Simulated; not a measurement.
## A series in displacement on CSO

All atoms of one element of a crystal moved along a line, all else fixed, by plane-wave density functional theory with PAW datasets, the gap read on the k mesh, zero where bands cross the Fermi level. The results are calculated, by an electronic-structure code.

The cell before atoms are moved (space group R3m, No. 160):
```
cell vectors (Å)
   3.2940     1.9018     2.0235
  -3.2940     1.9018     2.0235
   0.0000    -3.8036     2.0235
atoms (fractions of the cell vectors)
C   0.79770  0.79770  0.79770
S   0.54100  0.54100  0.54100
O   0.99150  0.99150  0.99150
```

Settings of every row: functional PBEsol; dispersion none; spin none; wave cutoff 420 eV; k mesh 6x6x6; occupations gaussian; smearing width 0.05 eV; k shift 0x0x0; start as given; moved element O; direction 0, 0, -1 Cartesian unit vector.

Limits: reference crystal is not relaxed; semilocal functionals tend to give too small a gap; the cell comes from a prototype or a list of computed structures and needn't be the stable phase.

| row | displacement (Å) | gap on mesh (eV) |
| --- | --- | --- |
| 1 | -0.1 | 4.602 |
| 2 | -0.075 | 4.679 |
| 3 | -0.05 | 4.755 |
| 4 | -0.025 | 4.832 |
| 5 | 0 | ? |
| 6 | 0.025 | 4.984 |
| 7 | 0.05 | 5.06 |
| 8 | 0.075 | 5.135 |
| 9 | 0.0875 | 5.171 |
| 10 | 0.1 | 5.207 |

Question: what gap on mesh should row 5 give?

Worked fit of gap on mesh. Take t = displacement, in Å. The shown rows have t = -0.1, -0.075, -0.05, -0.025, 0.025, 0.05, 0.075, 0.0875, 0.1. Least squares give gap on mesh = 4.9085 + 3.033 × t − 0.37 × t² eV; a straight line predicts inner rows, each left out in turn, worse (root mean square 0.0013 against 0.00082 eV). The rows lie off it by 0.001, 0.000, -0.001, 0.000, 0.000, 0.001, 0.001, 0.000, -0.001. The withheld row has t = 0, so the fit gives 4.9085 + 3.033 × (0) − 0.37 × (0)² = 4.909 eV.

The calculation gave 4.908 eV. The fit lies 0.001 eV (0.17 % of the column's range) above it, one unit of the last digit.
